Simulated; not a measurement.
# SnO: melt and quench

Aim: for SnO, make an amorphous cell by melting and quenching in short dynamics.

All numbers below are computed with an electronic-structure code (DFT PBE+D3(BJ), scalar-relativistic, plane waves, PAW).

2 further runs of the same task are left out: 1 that didn't finish, 1 set aside as unsound or not needed.

## (1) Starting point

The cell holds 18 atoms (O9Sn9): a = 7.073 Å, b = 7.231 Å, c = 7.179 Å, α = 88.46°, β = 91.36°, γ = 86.08°.

It is the last frame of an earlier stage of the same melt, run at 1440 K.

The coordinates stand in the first input below.

## (2) Stage at 300 K

One k point, a Fermi-Dirac width of 0.050 eV and a fixed cell.

input.yaml

```yaml
crystal:
  lattice:
    - [7.068323, 0.244929, -0.08656]
    - [0.244929, 7.226276, 0.098557]
    - [-0.08656, 0.098557, 7.177885]
  atoms:
    - { symbol: Sn, position: [0.2986846095, 0.4591173308, 0.8211116804] }
    - { symbol: Sn, position: [0.9526339686, 0.9008497715, 0.8443963114] }
    - { symbol: Sn, position: [0.3775757355, 0.4381183473, 0.3370340331] }
    - { symbol: Sn, position: [0.0903072756, 0.8870175352, 0.367598449] }
    - { symbol: Sn, position: [0.9207471009, 0.3466707043, 0.1525555623] }
    - { symbol: Sn, position: [0.4748233782, 0.0079386764, 0.1628406186] }
    - { symbol: Sn, position: [0.7022296473, 0.6573792113, 0.1735630293] }
    - { symbol: Sn, position: [0.46499302, 0.9574902902, 0.6010280889] }
    - { symbol: Sn, position: [0.8282492884, 0.5329856515, 0.5863814211] }
    - { symbol: O, position: [0.811731653, 0.0815949442, 0.1647373946] }
    - { symbol: O, position: [0.1199416397, 0.0012852506, 0.6406966176] }
    - { symbol: O, position: [0.4698971896, 0.5671381936, 0.0550974887] }
    - { symbol: O, position: [0.0846423141, 0.4988315028, 0.4311769567] }
    - { symbol: O, position: [0.2118439893, 0.3061559468, 0.1278751425] }
    - { symbol: O, position: [0.5659748623, 0.050901355, 0.8714656772] }
    - { symbol: O, position: [0.8007983869, 0.817648359, 0.5979791446] }
    - { symbol: O, position: [0.9874598828, 0.5194423217, 0.8215208295] }
    - { symbol: O, position: [0.3786933501, 0.6969576537, 0.4448066631] }
  symmetry: { detect: false }
basis:
  ecutwfc: 420
  xc_grid: 1
kpoints:
  mp_grid: { grid: [1, 1, 1], shift: [0.25, 0.25, 0.25] }
hamiltonian:
  xc: pbe
  dispersion: d3bj
scf:
  occupations: { method: fermi_dirac, width: 0.05 }
  lower_state_search: "off"
  convergence: { dr2_threshold: 1.0e-05 }
output:
  forces: true
  stress: true
md:
  timestep: 2.0
  n_steps: 100
  ensemble: nvt_langevin
  friction: 0.015
  temperature: 300.0
  initial_velocities: maxwell_boltzmann
  seed: 77004
```

Command:

```sh
$ dft run input.yaml --threads 2 --pin off --max-ram 5120MiB --backend cpu --events-out ev --progress --plain --runs-dir out
```

What it wrote (excerpt; [...] marks lines left out):

```text
Warning: scf.convergence.dr2_threshold = 1e-5 eV is looser than this run's default, which is 1e-7 eV or tighter. The error in the forces grows as the threshold's square root, so leave the key out unless less accurate forces are enough
Warning: output.stress: scf.convergence.dr2_threshold = 1e-5 eV is looser than the 1.8e-9 eV advised for a printed stress (1e-10 eV for each atom of the cell: 18). What an SCF threshold leaves in a stress goes as its square root, and in the free energy as the threshold itself, and one [...]
Warning: RAYON_NUM_THREADS=2 ignored (pool sized by the plan → 2); use --threads N
[...]
Pseudopotentials: kind: paw
Pseudopotential: Sn, paw, valence charge 14, recommended cutoff 420 eV (normal), Sn.paw
Pseudopotential: O, paw, valence charge 6, recommended cutoff 420 eV (normal), O.paw
Functional definition: PBE
[...]
Crystal: 18 atoms, lattice volume = 366.072 Å³
Basis set: ecut = 420 eV, 7129 PW (Γ)
Bands: 108, of which v1, the nominal top of the filled ones, is band 90 counted from 1 (89 counted from 0)
Symmetry: 1 space group operations
k-points: 1
[...]
SCF iter   1: F=—  HF=-59321.243156 eV  |F-HF|=—  |Δ(HF+E_count)|=         —  Δρ=7.21e-3  dr2=2.21e-1  ethr=1.77e-3  ⟨swp⟩=6.0  Hψ=409  notcnv=0
[...]
WARN: dispersion: an atom stands within reach of a switch of its C6 between two reference coordination numbers of its element: through that C6 alone, e_disp changes by 0.025 eV or more while the distances to its neighbours run over a stretch of 0.05 Å that contains this geometry (sites [...]
md step     0: t =     0.00 fs  T =   283.3 K  F+E_penalty+E_count = -59321.19465330 eV  E_kin = 0.659226 eV  P_inst = -0.9781 GPa  (8 SCF iters)
[...]
md step     3: t =     6.00 fs  T =   314.1 K  F+E_penalty+E_count = -59321.25527675 eV  E_kin = 0.730918 eV  P_inst = -1.0321 GPa  (6 SCF iters)
[...]
md step     6: t =    12.00 fs  T =   479.0 K  F+E_penalty+E_count = -59321.61605735 eV  E_kin = 1.114462 eV  P_inst = -1.2741 GPa  (3 SCF iters)
[...]
md step     9: t =    18.00 fs  T =   596.8 K  F+E_penalty+E_count = -59321.95081370 eV  E_kin = 1.388616 eV  P_inst = -1.5256 GPa  (4 SCF iters)
[...]
md step    12: t =    24.00 fs  T =   559.6 K  F+E_penalty+E_count = -59322.08061991 eV  E_kin = 1.301930 eV  P_inst = -1.6325 GPa  (4 SCF iters)
md step    13: t =    26.00 fs  T =   518.0 K  F+E_penalty+E_count = -59322.08924530 eV  E_kin = 1.205329 eV  P_inst = -1.6629 GPa  (4 SCF iters)
md step    14: t =    28.00 fs  T =   518.1 K  F+E_penalty+E_count = -59322.10311680 eV  E_kin = 1.205341 eV  P_inst = -1.6469 GPa  (4 SCF iters)
```

## (3) The log goes on: Langevin dynamics at 300 K from the last frame before

Output, continued (excerpt; [...] marks lines left out):

```text
md step    15: t =    30.00 fs  T =   532.8 K  F+E_penalty+E_count = -59322.13670614 eV  E_kin = 1.239691 eV  P_inst = -1.6206 GPa  (4 SCF iters)
[...]
md step    36: t =    72.00 fs  T =   568.4 K  F+E_penalty+E_count = -59323.01345651 eV  E_kin = 1.322427 eV  P_inst = -1.8863 GPa  (4 SCF iters)
[...]
md step    57: t =   114.00 fs  T =   515.4 K  F+E_penalty+E_count = -59323.64727902 eV  E_kin = 1.199283 eV  P_inst = -0.1785 GPa  (4 SCF iters)
[...]
md step    78: t =   156.00 fs  T =   523.0 K  F+E_penalty+E_count = -59324.16042550 eV  E_kin = 1.216873 eV  P_inst = -0.1811 GPa  (4 SCF iters)
[...]
md step    99: t =   198.00 fs  T =   464.2 K  F+E_penalty+E_count = -59324.48045770 eV  E_kin = 1.079990 eV  P_inst = -1.1117 GPa  (3 SCF iters)
[...]
md step   100: t =   200.00 fs  T =   427.8 K  F+E_penalty+E_count = -59324.48837138 eV  E_kin = 0.995383 eV  P_inst = -1.1114 GPa  (6 SCF iters)
SCF converged after 6 iterations
Free energy (F): -59324.488371 eV
[...]
E sigma→0 (E₀):  -59324.488370 eV
Entropy (-TS):   -0.000002 eV (-0.000 meV/atom)
Fermi energy:    7.789521 eV
[...]
--- Forces (eV/Å), atoms counted from 1 ---
  atom   1  Sn    -0.14300223     0.44324119     1.04243320
  atom   2  Sn    -0.63575579     0.33461504     0.54611869
  atom   3  Sn    -0.22279386     0.85972867    -0.30537067
  atom   4  Sn    -0.23072872    -0.51653874    -0.72805206
  atom   5  Sn    -0.62782719    -0.21611721     0.49750402
  atom   6  Sn     0.66655283     0.62552618     0.02961315
  atom   7  Sn    -0.69521243    -0.13840434    -0.15252914
  atom   8  Sn     0.26800370    -0.06144631     0.05370813
[...]
--- Stress (GPa, compression-positive) ---
       -3.452803      -0.046628      -0.701448
       -0.046631       0.011976      -1.485970
       -0.701445      -1.485974      -0.764579
  P = ⅓ Tr σ = -1.4018 GPa (-14.018 kbar)
--- MD trajectory: 100 steps, t = 0.0 → 200.0 fs ---
  final state: T = 427.8 K   F+E_penalty+E_count = -59324.48837138 eV   E_kin = 0.995383 eV
```

Run time: 5 min. Hardware: 2 threads of Intel Xeon at 2.70GHz, shared host; peak memory 0.55 GiB.

## (4) The trajectory

The trajectory, every 8 steps (energies from step 0); msd is the mean square displacement from the start, the centre of mass held:

| time (fs) | T (K) | potential energy change (meV/atom) | pressure (GPa) | msd O (Å²) | msd Sn (Å²) |
| --- | --- | --- | --- | --- | --- |
| 0.0 | 283 | 0.0 | -1.0 | 0.000 | 0.000 |
| 16.0 | 569 | -36.8 | -1.5 | 0.016 | 0.001 |
| 32.0 | 545 | -55.3 | -1.6 | 0.076 | 0.005 |
| 48.0 | 685 | -86.7 | -2.2 | 0.138 | 0.011 |
| 64.0 | 601 | -95.1 | -2.2 | 0.186 | 0.025 |
| 80.0 | 585 | -105.2 | -1.2 | 0.227 | 0.040 |
| 96.0 | 452 | -118.7 | -0.3 | 0.284 | 0.055 |
| 112.0 | 533 | -135.5 | -0.2 | 0.333 | 0.070 |
| 128.0 | 508 | -145.2 | 0.3 | 0.369 | 0.085 |
| 144.0 | 478 | -158.9 | 0.2 | 0.399 | 0.094 |
| 160.0 | 561 | -167.0 | -0.4 | 0.433 | 0.102 |
| 176.0 | 440 | -166.7 | -0.8 | 0.468 | 0.118 |
| 192.0 | 420 | -178.8 | -1.1 | 0.499 | 0.135 |
| 200.0 | 428 | -183.0 | -1.1 | 0.515 | 0.145 |

time (fs), T (K) and a bar:
```
      0.0        283 
      8.0        387 ########
     18.0        597 #######################
     26.0        518 #################
     34.0        557 ####################
     44.0        672 #############################
     52.0        686 ##############################
     60.0        627 ##########################
     70.0        587 #######################
     78.0        598 #######################
     86.0        525 ##################
     96.0        452 #############
    104.0        491 ###############
    114.0        515 #################
    122.0        485 ###############
    130.0        527 ##################
    140.0        480 ###############
    148.0        473 ##############
    156.0        523 ##################
    166.0        556 ####################
    174.0        471 ##############
    182.0        446 ############
    192.0        420 ##########
    200.0        428 ###########
```

Pair distribution over the second half of the run:

| r (Å) | g Sn–Sn | g Sn–O | g O–O |
| --- | --- | --- | --- |
| 0.68 | 0.00 | 0.00 | 0.00 |
| 0.84 | 0.00 | 0.00 | 0.00 |
| 1.00 | 0.00 | 0.00 | 0.00 |
| 1.16 | 0.00 | 0.00 | 0.00 |
| 1.32 | 0.00 | 0.00 | 0.00 |
| 1.48 | 0.00 | 0.00 | 0.00 |
| 1.64 | 0.00 | 0.00 | 0.00 |
| 1.80 | 0.00 | 0.00 | 0.00 |
| 1.96 | 0.00 | 1.51 | 0.00 |
| 2.12 | 0.00 | 6.10 | 0.00 |
| 2.28 | 0.00 | 3.45 | 0.00 |
| 2.44 | 0.00 | 0.57 | 0.06 |
| 2.60 | 0.00 | 0.32 | 0.86 |
| 2.76 | 0.10 | 0.66 | 1.90 |
| 2.92 | 0.32 | 0.71 | 1.12 |
| 3.08 | 0.99 | 0.49 | 2.13 |
| 3.24 | 0.96 | 0.40 | 1.70 |
| 3.40 | 2.41 | 0.44 | 1.80 |

First peaks of g(r) (not always the tallest), and, where a minimum follows, the mean number of second-named atoms round a first-named one up to the next minimum:

| pair | peak (Å) | height | minimum (Å) | neighbours |
| --- | --- | --- | --- | --- |
| Sn–O | 2.12 | 6.1 | 2.52 | 2.7 |
| O–O | 2.76 | 1.9 | - | - |

## (5) Positions and forces

Extended XYZ, with forces in eV/Å:

```xyz
18
Lattice="7.068 0.245 -0.087 0.245 7.226 0.099 -0.087 0.099 7.178" Properties=species:S:1:pos:R:3:forces:R:3 pbc="T T T" time_fs=34.0 T=557 dE=-1.0681
Sn    2.188    3.498    5.958   -0.038   -0.635    0.591
Sn    6.854    6.838    6.004    0.076    0.353   -0.097
Sn    2.701    3.274    2.469   -0.924    0.375    0.165
Sn    0.817    6.455    2.744   -0.143   -0.278    0.268
Sn    6.601    2.644    1.020    1.913    2.003   -0.361
Sn    3.331    0.240    1.115    0.683    0.713   -1.851
Sn    5.101    4.955    1.286   -0.796    0.452   -0.699
Sn    3.521    7.186    4.297    0.780    1.807    1.434
Sn    5.939    4.074    4.166    0.162   -0.586    0.929
O     5.795    0.959    1.207   -0.946   -1.576    0.502
O     0.976    0.255    4.455   -0.574   -0.675   -0.002
O     3.175    4.421    0.420    0.180   -0.060    0.627
O     0.515    3.394    3.009    0.386   -0.089   -0.540
O     1.602    2.191    0.693   -0.071   -0.336    0.165
O     3.785    0.302    6.212   -0.239   -0.058    0.363
O     5.647    6.168    4.414    0.575   -0.320   -0.322
O     7.143    4.016    6.001   -0.392    0.492   -0.555
O     2.805    5.541    3.405   -0.629   -1.581   -0.618
18
Lattice="7.068 0.245 -0.087 0.245 7.226 0.099 -0.087 0.099 7.178" Properties=species:S:1:pos:R:3:forces:R:3 pbc="T T T" time_fs=66.0 T=574 dE=-1.7423
Sn    2.218    3.446    6.005   -0.606   -0.194    0.855
Sn    6.828    6.892    5.984    0.414   -0.277   -0.344
Sn    2.620    3.221    2.469    0.361    1.032    0.395
Sn    0.755    6.398    2.807    0.359   -0.667   -0.241
Sn    6.692    2.649    0.974   -0.232   -0.861   -0.478
Sn    3.391    0.304    1.006    0.151    0.722    0.144
Sn    5.031    4.994    1.290   -0.858   -0.012   -0.215
Sn    3.629    7.353    4.359   -0.625   -0.599   -0.975
Sn    5.968    4.011    4.198   -0.427   -0.219   -0.412
O     5.575    0.908    1.222    0.164    0.837   -0.043
O     0.944    0.101    4.473   -0.385    0.018    0.496
O     2.940    4.395    0.582    0.343   -0.342   -0.123
O     0.546    3.119    2.827   -0.320    0.233    0.585
O     1.646    1.863    0.490   -0.486    0.359    0.083
O     3.522    0.058    6.230    0.523   -0.169    0.111
O     5.687    6.165    4.263    0.554   -0.080    0.067
O     6.995    4.149    5.938    1.251    0.307    0.159
O     2.717    5.351    3.334   -0.181   -0.087   -0.073
18
Lattice="7.068 0.245 -0.087 0.245 7.226 0.099 -0.087 0.099 7.178" Properties=species:S:1:pos:R:3:forces:R:3 pbc="T T T" time_fs=100.0 T=457 dE=-2.2173
Sn    2.209    3.400    6.101    0.505   -0.983   -1.234
Sn    6.877    6.886    6.022    0.445   -0.838   -0.188
Sn    2.595    3.188    2.519   -0.272    0.317    0.996
Sn    0.739    6.313    2.822    0.387    0.123    0.505
Sn    6.715    2.616    0.914   -0.242    0.468   -0.287
Sn    3.414    0.430    0.913    0.040    0.327    0.641
Sn    4.872    4.977    1.288   -0.570    0.086   -0.374
Sn    3.682    7.405    4.308   -0.921   -0.438    0.381
Sn    5.983    3.968    4.201    0.374   -0.431    0.707
O     5.408    1.161    1.271   -0.363   -0.302   -0.028
O     1.019   -0.089    4.651    0.648    0.283   -1.044
O     2.939    4.197    0.607    0.572    0.452    0.627
O     0.437    3.005    2.896    0.079    0.155   -0.187
O     1.603    1.745    0.331   -0.414    0.246    0.513
O     3.546   -0.063    6.220    0.720   -0.378   -0.900
O     6.054    6.088    4.112   -0.186   -0.160   -0.096
O     7.355    4.263    5.851   -0.910    0.691   -0.302
O     2.570    5.165    3.117    0.108    0.382    0.267
18
Lattice="7.068 0.245 -0.087 0.245 7.226 0.099 -0.087 0.099 7.178" Properties=species:S:1:pos:R:3:forces:R:3 pbc="T T T" time_fs=134.0 T=464 dE=-2.7490
Sn    2.252    3.355    6.114   -0.551    0.391   -0.575
Sn    6.955    6.758    6.045    0.408   -0.288   -1.173
Sn    2.582    3.194    2.613   -0.644    0.040    0.944
Sn    0.762    6.237    2.780    0.512    0.511    0.188
Sn    6.696    2.614    0.827   -0.202    1.218   -0.044
Sn    3.444    0.565    0.841   -0.094   -1.427   -0.494
Sn    4.766    4.972    1.315   -0.094    1.116   -0.295
Sn    3.613    7.372    4.258   -0.576   -0.370   -0.025
Sn    6.005    3.900    4.244    0.105    0.346    0.315
O     5.218    1.399    1.267   -0.008   -0.254    0.301
O     1.235   -0.066    4.460   -0.406    0.249    0.106
O     2.979    4.167    0.684   -0.313   -0.149   -0.369
O     0.345    3.089    2.837    0.441    0.107   -0.177
O     1.592    1.831    0.370    0.159   -0.266    0.039
O     3.847   -0.157    6.098    0.401   -0.047    0.688
O     6.237    6.036    4.006   -0.652   -0.197   -0.110
O     7.302    4.598    5.787    1.091   -0.734    0.628
O     2.626    5.190    3.168    0.424   -0.245    0.052
18
Lattice="7.068 0.245 -0.087 0.245 7.226 0.099 -0.087 0.099 7.178" Properties=species:S:1:pos:R:3:forces:R:3 pbc="T T T" time_fs=166.0 T=556 dE=-3.0341
Sn    2.273    3.340    6.084    0.497   -0.532    0.373
Sn    7.031    6.658    5.955   -0.240    0.195   -0.054
Sn    2.589    3.177    2.708   -0.428   -0.735    0.279
Sn    0.786    6.236    2.750    0.216   -0.234    0.184
Sn    6.662    2.688    0.777    0.153    0.573   -0.048
Sn    3.465    0.544    0.786    0.340   -0.821   -0.260
Sn    4.665    5.025    1.323   -0.020    0.954   -0.443
Sn    3.512    7.297    4.242    0.614   -0.633    0.791
Sn    6.007    3.866    4.260    0.794   -0.026    0.052
O     5.100    1.574    1.405   -0.093   -0.191    0.199
O     1.160   -0.019    4.470   -0.326   -0.079   -0.163
O     2.935    4.089    0.739   -0.167    0.352   -0.005
O     0.425    3.301    2.697   -0.383    0.103    0.541
O     1.628    1.764    0.500    0.236   -0.347   -0.508
O     4.203   -0.266    6.134   -0.727    0.109   -0.309
O     6.152    5.936    3.888    0.407   -0.102    0.512
O     7.524    4.491    5.952   -0.896    0.362   -0.872
O     2.783    5.087    3.447    0.024    1.053   -0.271
18
Lattice="7.068 0.245 -0.087 0.245 7.226 0.099 -0.087 0.099 7.178" Properties=species:S:1:pos:R:3:forces:R:3 pbc="T T T" time_fs=200.0 T=428 dE=-3.2937
Sn    2.318    3.259    6.059   -0.143    0.443    1.042
Sn    7.095    6.581    5.888   -0.636    0.335    0.546
Sn    2.575    3.096    2.815   -0.223    0.860   -0.305
Sn    0.798    6.206    2.763   -0.231   -0.517   -0.728
Sn    6.692    2.795    0.708   -0.628   -0.216    0.498
Sn    3.465    0.468    0.743    0.667    0.626    0.030
Sn    4.564    5.106    1.369   -0.695   -0.138   -0.153
Sn    3.501    7.222    4.306    0.268   -0.061    0.054
Sn    6.043    3.825    4.220    0.061    0.091    0.156
O     5.012    1.702    1.488   -0.187    0.001   -0.690
O     1.065   -0.071    4.425    0.497    0.640    0.456
O     2.746    4.229    0.738    0.314   -0.159    0.059
O     0.405    3.590    2.733    0.398   -0.567   -0.227
O     1.705    1.650    0.335    0.262   -0.075    0.053
O     4.080   -0.276    6.091   -0.351   -0.014    0.288
O     6.194    5.923    3.986   -0.216    0.073   -0.053
O     7.440    4.422    5.789    0.555   -0.547   -0.164
O     2.920    5.295    3.497    0.286   -0.774   -0.859
```

## (6) Summary of the stages

Means over the second half of each stage, earlier sessions' stages included (the first, hottest stages at a lower cutoff are left out); the pressure holds its kinetic part:

| thermostat (K) | duration (fs) | mean T (K) | mean P (GPa) | mean potential energy over the last stage (meV/atom) | largest msd at the end (Å²) | wall time |
| --- | --- | --- | --- | --- | --- | --- |
| 3600 | 256 | 4141 | 5.2 | 412 | 5.88 | 7.2 min |
| 2590 | 260 | 2652 | 0.8 | 361 | 3.09 | 7 min |
| 1440 | 244 | 1316 | 1.8 | 175 | 1.14 | 5.5 min |
| 300 | 200 | 483 | -0.4 | 0 | 0.51 | 5 min |

## (7) Outcome

| quantity | value |
| --- | --- |
| 300 K: length | 100 steps of 2 fs |
| 300 K: temperature, first and last step | 283 and 428 K |
| 300 K: temperature, second half | mean 483 K, from 407 to 596 K |

In words: Against a set 300 K the second half averages 483 K with a spread of 43 K (in equilibrium 18 atoms would scatter by about 58 K, over a far longer run); the potential energy of that half lies 157 meV/atom under the start, so the atoms have moved to lower-lying arrangements, and the energy set free heats the cell. The thermostat is lowered by 3300 K within 704 fs (some 5×10^15 K/s), far faster than any real quench. Averages from a run of 200 fs with 18 atoms are rough. Near these geometries the D3 coefficients change with coordination, as the log warns; steps in energy, slope or pressure can stem from that.
